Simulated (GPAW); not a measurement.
The system is HfS2.

```
CELL_PARAMETERS angstrom
3.63966 0.00000 0.00000
-1.81983 3.15204 0.00000
0.00000 0.00000 6.05556
ATOMIC_POSITIONS crystal
Hf 0.00000 0.00000 0.00000
S 0.33333 0.66667 0.23605
S 0.66667 0.33333 0.76395
```

The cell is a database's computed one.

Base run:

| Quantity | Value |
| --- | --- |
| Program | GPAW 26.7.0 |
| Functional | LDA |
| Potentials or basis | PAW data sets generated in the run's folder for this functional |
| Cutoff | 600 eV |
| Basis | pw |
| k mesh | 6 × 6 × 3 |
| Occupations | fermi-dirac, width 0.05 eV |
| Spin | no spin polarisation |

Its results: band gap on the k mesh 1.11 eV, indirect (least direct gap 1.81 eV); pressure -3.9 GPa; largest force 0.214 eV/Å.

Q: The run is repeated on the same cell with these changes: functional from LDA to AM05; spin from no spin polarisation to spin-orbit coupling, no magnetisation. What comes out?

A: Band gap on the k mesh 1.10 eV, indirect (least direct gap 1.84 eV); pressure -0.9 GPa; largest force 0.061 eV/Å.

Several settings changed at once, so the effect can't be laid on one alone.

Caveats: spin-orbit coupling is left out, which moves the levels of the heavy elements (some runs); the mesh misses the band edges, which the band path finds closer together (some runs); spin-orbit coupling was added after a scalar SCF, so levels and gaps hold it while energy, forces, pressure and moments don't (some runs); this program's spin-orbit splittings come out too wide for heavy elements (some runs); this functional lacks dispersion, which binds the layers, so the pressure and a relaxed spacing across them are unreliable (some runs).

Wall-clock times with 3 atoms in the input: LDA band structure, 66 s on one thread of Intel Xeon Platinum 8488C (Sapphire Rapids); AM05 band structure, 91 s on one thread of Arm Neoverse V1. This isn't a like-for-like benchmark. The hosts were shared with other jobs.
